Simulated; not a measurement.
**How the vibrations of Cu change with volume**

Computed with DFT PBE, scalar-relativistic, plane waves, PAW. Settings: 420 eV plane-wave cutoff, Γ-centred 18×18×10 mesh, Fermi-Dirac smearing of 0.15 eV. No spin polarisation. Phonons by linear response, acoustic sum rule imposed.

Relaxed structure:
```
Cu
1.0
     2.56426    0.00000    0.00000
    -1.28213    2.22071    0.00000
     0.00000    0.00000    4.20697
Cu
2
Direct
  0.33333 0.66667 0.25000
  0.66667 0.33333 0.75000
```

In a metal, frequencies depend on the k mesh and the smearing, soft modes most.

Cells at 0.98 and 1.02 times the equilibrium volume were relaxed in shape and atoms as far as symmetry leaves them free; γ = −d ln ν / d ln V, modes matched by rank.

**Question.** Give the optical frequencies at Γ (cm⁻¹) at the three volumes and the mode Grüneisen parameters.

**Answer.**
```json
{"0.98 V": "107", "V": "104", "1.02 V": "100", "γ": "1.75", "degeneracy": "2"}
{"0.98 V": "251", "V": "240", "1.02 V": "228", "γ": "2.41", "degeneracy": "1"}
```

**Question.** What pressures hold the two strained cells, and what bulk modulus follows?

**Answer.** 2.96 GPa at 0.98 V and -2.63 GPa at 1.02 V, so B = −dP/d ln V ≈ 140 GPa.

This form isn't the element's structure at ambient conditions.

Cost: 6 runs of about 3.8 core-minutes in all, on AMD EPYC 7R43 (Zen 3) (shared hosts).